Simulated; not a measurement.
# CuCl: response to strain

Aim: deform CuCl (equal xx and yy strain of -1 %) and compute stress, forces and field gradients with LAPW, PAW and all-electron datasets made for the crystal.

Program: an electronic-structure code. Level of theory: DFT LDA, scalar-relativistic. These are calculated values, not measurements.

### 1 The system as given

It takes space group F-43m (No. 216, cubic). Conventional cell: a = 5.420 Å, b = 5.420 Å, c = 5.420 Å, α = 90.00°, β = 90.00°, γ = 90.00°. Cu (site symmetry -43m) has 4 Cl at 2.35 Å as nearest neighbours. Cl (site symmetry -43m) is surrounded by 4 Cu at 2.35 Å.

Coordinates:

```cif
data_structure
_symmetry_space_group_name_H-M 'F-43m'
_symmetry_Int_Tables_number 216
_cell_length_a 5.4202
_cell_length_b 5.4202
_cell_length_c 5.4202
_cell_angle_alpha 90.000
_cell_angle_beta 90.000
_cell_angle_gamma 90.000
_cell_volume 159.24
loop_
_atom_site_label
_atom_site_type_symbol
_atom_site_symmetry_multiplicity
_atom_site_Wyckoff_symbol
_atom_site_fract_x
_atom_site_fract_y
_atom_site_fract_z
_atom_site_occupancy
Cu1 Cu 4 a 0.00000 0.00000 0.00000 1
Cl1 Cl 4 c 0.25000 0.25000 0.25000 1
```

The file gives the conventional cell by its symmetry; the runs use the cell typed in the input.

Atoms are numbered in the order of the input: Cu1, Cl2.

### 2 The deformed structure

Space group F-43m before, I-4m2 after.

### 3 LAPW, all electrons

input.yaml

```yaml
crystal:
  lattice:
    - [0.0, 2.682999, 2.7101]
    - [2.682999, 0.0, 2.7101]
    - [2.682999, 2.682999, 0.0]
  atoms:
    - { symbol: Cu, position: [0.0, 0.0, 0.0] }
    - { symbol: Cl, position: [0.75, 0.75, 0.75] }
kpoints:
  mp_grid: { grid: [13, 13, 13] }
  band_path:
    path:
      - [0.0, 0.0, 0.0]
      - [0.5, 0.0, 0.5]
      - [0.75, 0.25, 0.5]
      - [0.5, 0.5, 0.5]
      - [0.0, 0.0, 0.0]
      - [0.5, 0.5, 0.0]
      - [0.6274875, 0.6274875, 0.254975]
      - [0.3725125, 0.3725125, 0.745025]
      - [0.0, 0.0, 0.0]
    npoints: 5
scf:
  occupations: { method: fermi_dirac, width: 0.05 }
hamiltonian:
  xc: lda
  pseudopotentials: { kind: all_electron, lapw: { basis_error: 0.00025 } }
output:
  forces: true
  stress: true
  eigenvalues: true
```

Run with:

```bash
> dft run input.yaml --threads 1 --pin off --max-ram 3072MiB --backend cpu --events-out ev --progress --plain --runs-dir out
```

Log, cut to the lines that bear on the results:

```text
LAPW: plane waves up to 9.390 Å⁻¹, error target 2.5e-4 eV per atom; small_component_spin mean_spin; Cl in spheres of 1.045 Å, 15 of its electrons in bands, Dirac shells []; Cu in spheres of 1.286 Å, 19 of its electrons in bands, Dirac shells []
[...]
Pseudopotentials: kind: all_electron
Pseudopotential: Cu, LAPW, valence charge 19, Koelling and Harmon's equation, gaussian nucleus
Pseudopotential: Cl, LAPW, valence charge 15, Koelling and Harmon's equation, gaussian nucleus
Functional definition: SPW92
[...]
Crystal: 2 atoms, lattice volume = 39.017 Å³
Basis set: ecut = 335.9400347483576 eV, 537 PW (Γ), exchange–correlation at level 2
Bands: 21, of which v1, the nominal top of the filled ones, is band 17 counted from 1 (16 counted from 0)
Symmetry: 8 space group operations
Space group: I-4m2 (ITA 119), of the structure as read, at distance tolerance 3.4e-5 Å
k-points: 196 of 2197 (time reversal used)
[...]
SCF iter   1: F=—  HF=-57488.573971 eV  |F-HF|=—  |Δ(HF+E_count)|=         —  Δρ=2.35e-2  dr2=2.79e-1  ethr=8.16e-4  ⟨swp⟩=2.0  Hψ=28270  notcnv=0
[...]
the basis was enlarged: its passes take 5.1 MiB over the memory plan, 1 of 1 planned eigensolver slots
[...]
SCF iter   7: F=-57488.327127 eV  HF=-57488.327127 eV  |F-HF|=1.37e-9  |Δ(HF+E_count)|=   1.93e-6  Δρ=6.16e-6  dr2=8.56e-9  ethr=4.58e-9  ⟨swp⟩=2.9  Hψ=12044  notcnv=0
[...]
NSCF: frozen V_eff on 41 k-points
SCF converged after 7 iterations
Free energy (F): -57488.327127 eV
[...]
E sigma→0 (E₀):  -57488.327107 eV
Entropy (-TS):   -0.000040 eV (-0.020 meV/atom)
Fermi energy:    7.775527 eV
[...]
--- Forces (eV/Å), atoms counted from 1 ---
  atom   1  Cu     0.00000000     0.00000000    -0.00000000
  atom   2  Cl    -0.00000000     0.00000000     0.00000000
[...]
--- Stress (GPa, compression-positive) ---
       -5.686220       0.000000       0.000000
        0.000000      -5.686220       0.000000
        0.000000       0.000000      -5.884312
  P = ⅓ Tr σ = -5.7523 GPa (-57.523 kbar)
--- Band table (eV; the first three rows and the last of 196) ---
  k-point 0: bands = ["-239.0490", "-178.9445", "-178.9427", "-178.9427", "-102.8489", "-60.7180", "-60.7180", "-60.7166", "-9.4309", "2.5512", "2.5680", "2.5680", "5.8700", "5.8840", "7.4677", "7.4815", "7.4815", "7.9040", "14.0550", "14.0731", "14.0731"]
[...]
```

Run time: 94 s. Hardware: 1 thread of Arm Neoverse V2, shared host; peak memory 0.67 GiB.

This run gives: pressure -5.75 GPa; gap 0.42 eV, direct at Γ.

### 4 Frozen-core PAW

input.yaml

```yaml
crystal:
  lattice:
    - [0.0, 2.682999, 2.7101]
    - [2.682999, 0.0, 2.7101]
    - [2.682999, 2.682999, 0.0]
  atoms:
    - { symbol: Cu, position: [0.0, 0.0, 0.0] }
    - { symbol: Cl, position: [0.75, 0.75, 0.75] }
kpoints:
  mp_grid: { grid: [13, 13, 13] }
scf:
  occupations: { method: fermi_dirac, width: 0.05 }
hamiltonian:
  xc: lda
  pseudopotentials: { kind: paw }
output:
  forces: true
  stress: true
  eigenvalues: true
  efg: { contact_densities: true }
```

Run with:

```bash
> dft run input.yaml --threads 1 --pin off --max-ram 3072MiB --backend cpu --events-out ev --progress --plain --runs-dir out
```

Log, cut to the lines that bear on the results:

```text
[...]
Pseudopotentials: kind: paw
Pseudopotential: Cu, paw, valence charge 19, recommended cutoff 420 eV (normal)
Pseudopotential: Cl, paw, valence charge 7, recommended cutoff 420 eV (normal)
[... 1 set-up line as earlier in the session ...]
[...]
Crystal: 2 atoms, lattice volume = 39.017 Å³
Basis set: ecut = 420 eV, 749 PW (Γ)
Bands: 17, of which v1, the nominal top of the filled ones, is band 13 counted from 1 (12 counted from 0)
[... 2 set-up lines as earlier in the session ...]
k-points: 196 of 2197 (time reversal used)
[...]
SCF iter   1: F=—  HF=-7600.509571 eV  |F-HF|=—  |Δ(HF+E_count)|=         —  Δρ=1.64e-2  dr2=5.77e-2  ethr=1.77e-3  ⟨swp⟩=5.4  Hψ=16853  notcnv=0
[...]
  atom   1  Cu     0.00000000     0.00000000     0.00000000
  atom   2  Cl     0.00000000     0.00000000     0.00000000
[...]
--- Stress (GPa, compression-positive) ---
       -5.702958       0.000000       0.000000
       -0.000000      -5.702958       0.000000
        0.000000       0.000000      -5.901398
  P = ⅓ Tr σ = -5.7691 GPa (-57.691 kbar)
--- PAW observables at the nuclei: V_zz in 10²¹ V/m², potentials from the cell's mean, atoms counted from 1 ---
  atom   1  Cu V_zz =    -0.088199   η = 0.0000   by run symmetry: allowed
            electrostatic potential = -3753.831762 V   contact ρ = 146755.127452 e/Å³
  atom   2  Cl V_zz =    +0.232195   η = 0.0000   by run symmetry: allowed
            electrostatic potential = -1774.658542 V   contact ρ = 23905.097968 e/Å³
--- Band table (eV; the first three rows and the last of 196) ---
  k-point 0: bands = ["-103.1822", "-61.0482", "-61.0482", "-61.0467", "-9.7708", "2.2204", "2.2372", "2.2372", "5.5405", "5.5544", "7.1382", "7.1521", "7.1521", "7.5691", "13.7206", "13.7386", "13.7386"]
[...]
```

It took 14 s on 1 thread of Arm Neoverse V2, shared host; peak memory 0.44 GiB.

In short: pressure -5.77 GPa; gap on the k mesh 0.42 eV (an odd mesh misses the zone boundary); Vzz Cu1 -0.09 (η = 0.00), Cl2 0.23 (η = 0.00) (10²¹ V/m²).

### 5 All-electron PAW on datasets made for the crystal

Changes to input.yaml since step 4:

```diff
@@ -14,3 +14,3 @@
   xc: lda
-  pseudopotentials: { kind: paw }
+  pseudopotentials: { kind: all_electron, datasets: crystal }
 output:
```

Run with:

```bash
> dft run input.yaml --threads 1 --pin off --max-ram 3072MiB --backend cpu --events-out ev --progress --plain --runs-dir out
```

Log, cut to the lines that bear on the results:

```text
[...]
[... 1 set-up line as earlier in the session ...]
Pseudopotential: Cu, paw, valence charge 19, recommended cutoff 300 eV (normal), Koelling and Harmon's equation, gaussian nucleus
Pseudopotential: Cl, paw, valence charge 7, recommended cutoff 300 eV (normal), Koelling and Harmon's equation, gaussian nucleus
[... 1 set-up line as earlier in the session ...]
[...]
Crystal: 2 atoms, lattice volume = 39.017 Å³
Basis set: ecut = 300 eV, 459 PW (Γ)
Bands: 13, of which v1, the nominal top of the filled ones, is band 9 counted from 1 (8 counted from 0)
[... 2 set-up lines as earlier in the session ...]
k-points: 196 of 2197 (time reversal used)
[...]
SCF iter   1: F=—  HF=-57488.593259 eV  |F-HF|=—  |Δ(HF+E_count)|=         —  Δρ=4.96e-2  dr2=9.91e-1  ethr=5.87e-3  ⟨swp⟩=2.9  Hψ=14668  notcnv=0
[...]
  atom   1  Cu     0.00000000    -0.00000000    -0.00000000
  atom   2  Cl     0.00000000     0.00000000     0.00000000
[...]
--- Stress (GPa, compression-positive) ---
       -5.686868       0.000000      -0.000000
        0.000000      -5.686868       0.000000
       -0.000000       0.000000      -5.885055
  P = ⅓ Tr σ = -5.7529 GPa (-57.529 kbar)
  It holds what live shells' own plane waves past their cutoff add
--- PAW observables at the nuclei: V_zz in 10²¹ V/m², potentials from the cell's mean, atoms counted from 1 ---
  atom   1  Cu V_zz =    -0.093535   η = 0.0000   by run symmetry: allowed
            electrostatic potential = -3750.788861 V   contact ρ = 146824.303213 e/Å³
  atom   2  Cl V_zz =    +0.235993   η = 0.0000   by run symmetry: allowed
            electrostatic potential = -1771.519075 V   contact ρ = 23929.492697 e/Å³
--- Band table (eV; the first three rows and the last of 196) ---
  k-point 0: bands = ["-9.4309", "2.5513", "2.5680", "2.5680", "5.8701", "5.8842", "7.4678", "7.4816", "7.4816", "7.9041", "14.0550"]
[...]
```

Run time: 42 s. Hardware: 1 thread of Arm Neoverse V2, shared host; peak memory 0.93 GiB.

Read from it: pressure -5.75 GPa; gap on the k mesh 0.42 eV (an odd mesh misses the zone boundary); Vzz Cu1 -0.09 (η = 0.00), Cl2 0.24 (η = 0.00) (10²¹ V/m²).

### 6 Side by side

Stress (GPa, compression positive):

| method | xx | yy | zz | yz | xz | xy |
| --- | --- | --- | --- | --- | --- | --- |
| LAPW | -5.69 | -5.69 | -5.88 | 0.00 | 0.00 | 0.00 |
| PAW | -5.70 | -5.70 | -5.90 | 0.00 | 0.00 | 0.00 |
| crystal datasets | -5.69 | -5.69 | -5.89 | 0.00 | 0.00 | 0.00 |

| method | pressure (GPa) | gap on the k mesh (eV) | Vzz Cu1 (10²¹ V/m²) | Vzz Cl2 (10²¹ V/m²) | SCF cycles, all passes |
| --- | --- | --- | --- | --- | --- |
| LAPW | -5.75 | 0.42 | – | – | 7 |
| PAW | -5.77 | 0.42 | -0.09 | 0.23 | 7 |
| crystal datasets | -5.75 | 0.42 | -0.09 | 0.24 | 10 |

### 7 Summary of results

```
                                 quantity                                              value
                                 pressure  LAPW -5.75, PAW -5.77, crystal datasets -5.75 GPa
largest shear or deviatoric stress (LAPW)                                           0.13 GPa
```

The largest part of the stress beyond the pressure is 0.13 GPa in size, in the zz component; the atoms are carried along and not relaxed. No run of the undeformed cell stands beside it, so the pressure holds what the given cell had before the change. PAW: stress within 0.02 GPa of LAPW. Crystal datasets: stress within 0.01 GPa of LAPW.
